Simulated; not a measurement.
**GaP (F-43m), stationary points along a deformation path**

Computed with an electronic-structure code, DFT PBE, scalar-relativistic, plane waves, PAW. Cutoff 420 eV, Γ-centred 10×10×10 k-points, Gaussian smearing of 0.05 eV. No spin polarisation. Energies are free energies at this smearing, counted from the undisturbed cell; pressure is positive in compression.

Zero of the scan (as given, not relaxed at this level; it stands at 2.5 GPa):

```
CELL_PARAMETERS angstrom
0.00000 2.72525 2.72525
2.72525 0.00000 2.72525
2.72525 2.72525 0.00000
ATOMIC_POSITIONS crystal
Ga 0.00000 0.00000 0.00000
P 0.75000 0.75000 0.75000
```

At fixed volume and fractional coordinates, lengths along (0.577, 0.577, 0.577) are scaled against those across it; ρ is that ratio over its starting value. V = 20.240 Å³/atom. Δσ is the stress along the axis less the mean stress across it (compression positive).

| ρ | ΔE (meV/atom) | Δσ (GPa) | space group |
| --- | --- | --- | --- |
| 0.500 | 6393.6 | 275.12 | R3m |
| 0.600 | 3047.6 | 166.99 | R3m |
| 0.710 | 1211.2 | 95.39 | R3m |
| 0.850 | 234.6 | 36.69 | R3m |
| 0.930 | 43.3 | 14.60 | R3m |
| 1.000 | 0.0 | 0.00 | F-43m |
| 1.080 | 42.8 | -12.78 | R3m |
| 1.200 | 219.9 | -26.47 | R3m |
| 1.410 | 660.1 | -34.80 | R3m |
| 1.700 | 1206.1 | -30.19 | R3m |
| 2.000 | 1559.7 | -23.34 | R3m |

How does the stress give the slope of the energy, and where is the energy stationary?

Along the path d ln(length) is 2/3 d ln ρ on the axis and −1/3 d ln ρ across it, so dE/d ln ρ = −(2/3) V Δσ: the energy falls with ρ where Δσ is positive. Δσ vanishes or changes sign at ρ = 1.000 (F-43m), a minimum at 0.0 meV/atom. Pairs of stationary points between two samples would go unseen, and could change a minimum read from distant neighbours into a maximum. At ρ = 1.000 the cell is cubic, where symmetry alone makes the stress isotropic and the slope zero.

Which shear constant sets the curvature at ρ = 1?

For a cubic crystal E/V = (2/3) C (ln ρ)² with C = C44, so Δσ = −2C ln ρ. The parabola of Δσ against ln ρ through ρ = 0.930, 1 and 1.080 gives C ≈ 92 GPa with the ions clamped, rough because the steps are large. It is the stress–strain coefficient at this cell's pressure of 2.5 GPa, not the zero-pressure constant.

Forces appear on the atoms along this scan, and letting them relax would lower the energy and soften the response. The gap closes along the scan, which can put kinks into the curve.

Cost: 11 runs of about 1.1 core-minutes in all, on Intel Xeon Processor @ 2.70GHz (shared hosts).